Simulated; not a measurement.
## Calculated gradients around a point defect for AgCl with Na replacing Ag

Defect: Na replacing Ag, neutral cell, 32 atoms; a supercell of AgCl (space group P2_1/m) built from an entry of the Crystallography Open Database (COD) (listed for 8.6 GPa), with all atoms left at the host's positions.

```cif
data_NaAg15Cl16
_symmetry_space_group_name_H-M 'Pm'
_symmetry_Int_Tables_number 6
_cell_length_a 7.0600
_cell_length_b 8.0220
_cell_length_c 10.4860
_cell_angle_alpha 90.000
_cell_angle_beta 100.690
_cell_angle_gamma 90.000
loop_
_atom_site_label
_atom_site_type_symbol
_atom_site_symmetry_multiplicity
_atom_site_Wyckoff_symbol
_atom_site_fract_x
_atom_site_fract_y
_atom_site_fract_z
Na Na 1 a 0.0785 0.0000 0.1050
Ag2 Ag 1 a 0.0785 0.0000 0.6050
Ag3 Ag 1 b 0.0785 0.5000 0.1050
Ag4 Ag 1 b 0.0785 0.5000 0.6050
Ag5 Ag 1 a 0.5785 0.0000 0.1050
Ag6 Ag 1 a 0.5785 0.0000 0.6050
Ag7 Ag 1 b 0.5785 0.5000 0.1050
Ag8 Ag 1 b 0.5785 0.5000 0.6050
Ag9 Ag 2 c 0.4215 0.2500 0.3950
Ag10 Ag 2 c 0.4215 0.2500 0.8950
Ag13 Ag 2 c 0.9215 0.2500 0.3950
Ag14 Ag 2 c 0.9215 0.2500 0.8950
Cl17 Cl 1 a 0.1540 0.0000 0.3525
Cl18 Cl 1 a 0.1540 0.0000 0.8525
Cl19 Cl 1 b 0.1540 0.5000 0.3525
Cl20 Cl 1 b 0.1540 0.5000 0.8525
Cl21 Cl 1 a 0.6540 0.0000 0.3525
Cl22 Cl 1 a 0.6540 0.0000 0.8525
Cl23 Cl 1 b 0.6540 0.5000 0.3525
Cl24 Cl 1 b 0.6540 0.5000 0.8525
Cl25 Cl 2 c 0.3460 0.2500 0.1475
Cl26 Cl 2 c 0.3460 0.2500 0.6475
Cl29 Cl 2 c 0.8460 0.2500 0.1475
Cl30 Cl 2 c 0.8460 0.2500 0.6475
```

One atom of each set is listed.

Computed with an electronic-structure code: DFT, PBE, plane waves and PAW, scalar-relativistic, 420 eV cutoff, Γ-centred 3×3×2 k-points, Fermi–Dirac smearing 0.01 eV.

C_Q = eQV_zz/h, which is 24.18 MHz for Q = 1 b and V_zz = 10²¹ V/m²; η = (V_xx − V_yy)/V_zz.

Moments used: Q(23Na) = 104.0 mb; Q(35Cl) = -81.12 mb. A dash for C_Q marks nuclei without such a moment.

The last gradient column comes from a run on the pure host: its own cell of 4 atoms at the same lattice, PBE, 10×8×7 k-points, atoms as given. Small differences can come from the two k-meshes. The host run has forces up to 0.9 eV/Å, so its positions are off equilibrium and its gradients hang on them. Its pressure is 10 GPa.

(1) What gradients do the nuclei at and around the defect feel?

Answers

(1) The run is not spin-polarised.

| site | atoms alike | distance (Å) | V_zz (10²¹ V/m²) | η | C_Q (MHz) | V_zz (η) in the pure host |
| --- | --- | --- | --- | --- | --- | --- |
| Na | 1 | 0.00 | 0.42 | 0.31 | 1.05 | Ag 2.07 (0.08) |
| Cl17 | 1 | 2.55 | -5.09 | 0.13 | 9.99 | -4.19 (0.54) |
| Cl29 | 2 | 2.68 | 4.74 | 0.99 | -9.30 | -4.19 (0.54) |
| Cl25 | 2 | 2.73 | -5.35 | 0.67 | 10.5 | -4.19 (0.54) |
| Cl18 | 1 | 2.80 | -3.04 | 0.88 | 5.96 | -4.19 (0.54) |
| Ag14 | 2 | 3.03 | 2.29 | 0.55 | – | 2.07 (0.08) |
| Ag5 | 1 | 3.53 | 2.20 | 0.01 | – | 2.07 (0.08) |
| Cl22 | 1 | 3.61 | -3.85 | 0.55 | 7.56 | -4.19 (0.54) |
| Ag13 | 2 | 3.97 | 2.07 | 0.06 | – | 2.07 (0.08) |
| Cl23 | 1 | 5.89 | -4.17 | 0.53 | 8.18 | -4.19 (0.54) |
| Ag8 | 1 | 7.01 | 2.08 | 0.08 | – | 2.07 (0.08) |

The nearest sites are listed, then the nearest (where missing) and the farthest of each element: 11 of 24 sites, with |V_zz| up to 4.24 on the others.

Against the pure host, among the host's own atoms, the gradient tensor moves most on Cl17 at 2.55 Å, by 3.89 along its most changed direction (V_zz from -4.19 to -5.09); on Ag8, the farthest listed (7.01 Å), it moves by 0.02. On Cl29 the largest value lies along another axis than in the host, so the two V_zz can't be compared directly.

The impurity has 6 Cl at 2.55–2.80 Å.

Forces reach 0.9 eV/Å even beyond 5.5 Å from the defect, so the host's positions may themselves be off equilibrium. The defect repeats with the cell of 32 atoms, so it feels its images. Ag5, Cl23 and Ag8 lie about as near to a second image as to the first, so V_zz and η there (zeros too) aren't those beside a lone defect. Without spin–orbit coupling (the program notes it for Ag) the gradients can shift by some per cent, and by up to a factor of two as the program warns. With a gap of 0.9 eV on this mesh, small gradients can still move by 0.1 × 10²¹ V/m² or more as the k-mesh gets denser. The cell keeps the host's lattice, and with the defect in it the PBE pressure is 10 GPa. The neighbours have not yet relaxed around the defect (largest force 1.0 eV/Å), and relaxing can change the values around it severalfold. Where η is near 1 the sign of V_zz means little.

Of two timed runs behind this (inputs of 4 to 32 atoms), the shorter took 18 s of wall time and the longer 52 s, on 1 to 4 threads of Arm Neoverse V2. Launch command of the longer: `dft run input.yaml --threads 4 --pin off --max-ram 8192MiB --backend cpu --events-out ev --progress --plain --runs-dir out`. The machines were shared, and the program was a development build.
